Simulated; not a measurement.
HfO$_{2}$ at several levels of theory

One geometry, relaxed with PBE, and single points on it; plane waves with PAW potentials, scalar-relativistic unless the row names spin-orbit coupling. No spin polarisation. Meshes are on the primitive cell of 6 atoms. Gaps are the least over mesh and band path; pressure is positive in compression. Smearing is Gaussian, 0.02 eV.

```
CELL_PARAMETERS angstrom
3.60430 0.00000 0.00000
0.00000 3.60430 0.00000
0.00000 0.00000 5.26397
ATOMIC_POSITIONS crystal
Hf 0.50000 0.50000 0.50000
Hf 0.00000 0.00000 0.00000
O 0.00000 0.50000 0.69325
O 0.50000 0.00000 0.80675
O 0.50000 0.00000 0.30675
O 0.00000 0.50000 0.19325
```

```
level cutoff (eV) k mesh gap (eV) pressure (GPa) rough cost with bands (core-min)
  PBE          420   6×6×4      4.67             0.0                               0.9
```

Question: What do r2SCAN, PBE with spin-orbit coupling, PBEsol give on the same cell?

Answer:
```csv
level,cutoff (eV),k mesh,gap (eV),pressure (GPa),rough cost with bands (core-min)
r2SCAN,500,6×6×4,5.21,-5.8,1.2
PBE with spin-orbit coupling,420,6×6×4,4.67,-0.2,2.3
PBEsol,420,6×6×4,4.55,-7.5,0.9
```

Spin-orbit coupling is left out except in a row that names it, which matters for the bands of heavy elements.

This form isn't the usual stable structure of the compound.

Hardware used for the timed runs behind this: 2 threads of Arm Neoverse V2. The hosts were shared, and the program was a development build.
